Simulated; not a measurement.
# SrMn2As2: relaxation of cell and atoms with PBEsol

The system is SrMn2As2.

```
CELL_PARAMETERS angstrom
4.07631 0.00000 0.00000
-2.03815 3.53019 0.00000
0.00000 0.00000 7.35147
ATOMIC_POSITIONS crystal
Sr 0.00000 0.00000 0.00000
As 0.33333 0.66667 0.28204
As 0.66667 0.33333 0.71796
Mn 0.33333 0.66667 0.61232
Mn 0.66667 0.33333 0.38768
```

The cell is a database's computed one.

```json
{
 "Program": "unnamed code",
 "Task": "relaxation of cell and atoms",
 "Functional": "PBEsol",
 "Potentials or basis": "built-in PAW",
 "Cutoff": "420 eV (not typed: the program's choice for these potentials)",
 "k mesh": "8 × 8 × 4",
 "Occupations": "fermi-dirac, width 0.05 eV",
 "Spin": "collinear spin, ferromagnetic start",
 "Starting moments": "[0.0, 0.0, 0.0, 4.0, 4.0] μB",
 "Target pressure": "2 GPa",
 "Target pressure (GPa)": "2"
}
```

* Relaxed volume: 18.99 Å³/atom
* Relaxed cell: a = 3.902 Å, b = 3.902 Å, c = 7.202 Å, α = 90.00°, β = 90.00°, γ = 120.00°
* Space group after relaxing (to 0.05 Å): P-3m1 (No. 164)
* Energy change on relaxing (the enthalpy is what falls): -23.6 meV/atom
* Ionic steps: 7
* Pressure after relaxing: 2.0 GPa
* Band gap on the k mesh: none (metal or under the smearing width)
* Net moment: 4.44 μB per cell
* Absolute moment: 5.01 μB per cell
* Site moments: Sr -0.00; As -0.08; Mn +2.15 μB

Forces on the atoms (eV/Å):
```
Sr   0.000  0.000  0.000
As   0.000  0.000 -0.002
As   0.000  0.000  0.002
Mn   0.000  0.000 -0.002
Mn   0.000  0.000  0.002
```

Step by step:
```csv
step,energy change (eV),largest force (eV/Å),volume (Å³)
1,0.0000,0.3189,105.79
2,-0.0904,0.6130,96.12
3,-0.1024,0.3022,94.24
4,-0.1223,0.0377,95.21
5,-0.1204,0.0266,95.03
6,-0.1194,0.0020,94.95
7,-0.1182,0.0021,94.95
```

Final structure:
```yaml
crystal:
  lattice:
    - [3.90150, 0.00000, 0.00000]
    - [-1.95075, 3.37880, 0.00000]
    - [0.00000, 0.00000, 7.20249]
  atoms:
    - { symbol: Sr, position: [0.00000, 0.00000, 0.00000] }
    - { symbol: As, position: [0.33333, 0.66667, 0.28272] }
    - { symbol: As, position: [0.66667, 0.33333, 0.71728] }
    - { symbol: Mn, position: [0.33333, 0.66667, 0.60856] }
    - { symbol: Mn, position: [0.66667, 0.33333, 0.39144] }
```

Levels at points of the mesh, in eV from the Fermi level:
Spin up:
| k point | band 33 | band 34 | band 35 | band 36 | band 37 | band 38 | band 39 | band 40 | band 41 | band 42 |
| --- | --- | --- | --- | --- | --- | --- | --- | --- | --- | --- |
| (0.00, 0.00, 0.00) | -1.23 | -0.79 | -0.79 | 1.23 | 1.23 | 1.39 | 2.09 | 2.67 | 2.67 | 3.32 |
| (0.00, 0.00, -0.50) | -1.24 | -0.85 | -0.85 | 0.02 | 1.44 | 1.44 | 1.97 | 1.97 | 3.58 | 3.87 |
| (0.00, -0.50, 0.00) | -1.84 | -1.43 | -0.96 | -0.85 | -0.80 | -0.75 | -0.03 | 1.42 | 2.88 | 4.60 |
| (0.00, -0.50, -0.50) | -1.78 | -1.68 | -0.94 | -0.90 | -0.88 | -0.57 | 0.72 | 1.94 | 1.99 | 3.97 |
Spin down:
```
             k point  band 29  band 30  band 31  band 32  band 33  band 34  band 35  band 36  band 37  band 38
  (0.00, 0.00, 0.00)    -2.50    -2.50    -0.43    -0.43     0.92     1.05     1.05     1.53     2.45     2.45
 (0.00, 0.00, -0.50)    -2.33    -2.33    -0.28    -0.28     0.88     0.88     0.93     0.95     2.12     2.12
 (0.00, -0.50, 0.00)    -2.58    -2.04    -1.01    -0.63    -0.22     0.48     0.51     0.89     1.17     1.22
(0.00, -0.50, -0.50)    -2.37    -2.33    -0.70    -0.57    -0.38     0.12     0.80     0.98     1.25     1.26
```

Wall time 29 s on 2 threads of AMD EPYC 9R45 96-Core Processor (Zen 5), with other jobs on the host, peak memory 0.68 GiB.

Caveat: the plane-wave basis is chosen anew once the cell has moved, so the energies of steps on either side of that aren't comparable; only a ferromagnetic start was run, and an antiferromagnetic order may lie lower in energy; the PAW data sets come from PBE, with cores solved anew for the run's functional, which leaves a small shift of forces and pressure.
